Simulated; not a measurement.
# LDA, PBE, PBEsol and r²SCAN on Pb

```
CELL_PARAMETERS angstrom
0.00000 2.46980 2.46980
2.46980 0.00000 2.46980
2.46980 2.46980 0.00000
ATOMIC_POSITIONS crystal
Pb 0.00000 0.00000 0.00000
```

The structure is an experimental refinement, used without relaxation. It is an old determination, and later ones may differ.

Spin–orbit coupling is left out, though it moves levels of the heavy atoms by tenths of an eV or more.

One fixed cell is solved with several functionals by LAPW (all electrons), scalar-relativistically. A positive pressure means that the functional wants a larger cell.

Settings: a Γ-centred 13×13×13 k mesh, Fermi–Dirac smearing of 0.08 eV, basis error target 0.25 meV/atom, no spin polarisation.

```csv
setting,P (GPa),"lowest level at Γ above −25 eV, from the valence-band top or, without a gap, the Fermi level (eV)"
PBE,2.77,-17.17
LDA,-1.70,-17.04
PBEsol,-0.15,-17.08
r²SCAN,1.58,-17.88
```

Time and hardware: 4 timed runs behind this took 3.9 to 10 s of wall time each, on one thread of AMD EPYC 9R45 (Zen 5), where recorded. Some hosts were shared, so the times are rough. The program was a development build.
